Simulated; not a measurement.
The system is GdAg.

```
CELL_PARAMETERS angstrom
3.65300 0.00000 0.00000
0.00000 3.65300 0.00000
0.00000 0.00000 3.65300
ATOMIC_POSITIONS crystal
Gd 0.50000 0.50000 0.50000
Ag 0.00000 0.00000 0.00000
```

* Program: an electronic-structure code
* Task: single point
* Functional: PBE
* Potentials or basis: built-in PAW
* Cutoff: 420 eV (not typed: the program's choice for these potentials)
* k mesh: 7 × 7 × 7
* Occupations: fermi-dirac, width 0.05 eV
* Spin: collinear spin, ferromagnetic start
* Starting moments: [7.0, 0.0] μB

On this cell: pressure 1.7 GPa; largest force zero by symmetry; net moment 7.31 μB per cell; site moments Gd +7.04; Ag +0.04 μB; band gap on the k mesh none (metal or under the smearing width).

The same run follows on a disturbed copy (atoms moved at random, drawn with an rms of 0.05 Å):

```
CELL_PARAMETERS angstrom
3.65300 0.00000 0.00000
0.00000 3.65300 0.00000
0.00000 0.00000 3.65300
ATOMIC_POSITIONS crystal
Gd 0.48956 0.49612 0.50287
Ag 0.01701 0.99639 0.99418
```

Question: What does the disturbed cell give?

Answer: The energy (extrapolated to zero smearing) moves by +7.3 meV/atom; pressure 1.9 GPa; largest force 0.281 eV/Å; net moment 7.31 μB per cell; site moments Gd +7.03; Ag +0.04 μB; band gap on the k mesh none (metal or under the smearing width).

Forces on the atoms (eV/Å):
```
Gd   0.267  0.003 -0.086
Ag  -0.267 -0.003  0.086
```

Stress tensor (GPa, compression positive):
```
 1.77  0.00 -0.10
 0.00  1.92  0.00
-0.10  0.00  1.90
```

Caveats: spin-orbit coupling is left out, which moves the levels of the heavy elements; without U or exact exchange the f levels are misplaced, which can shift volumes.

Time and hardware: of two timed runs behind this (PBE single point; inputs of 2 atoms), the shorter needed 4.6 s of wall time and the longer 38 s, on 2 threads of Intel Xeon at 2.7 GHz. Launch command: `dft run input.yaml --threads 2 --pin off --max-ram 5120MiB --backend cpu --events-out ev --progress --plain --runs-dir out`. The hosts were shared, and the program was a development build.
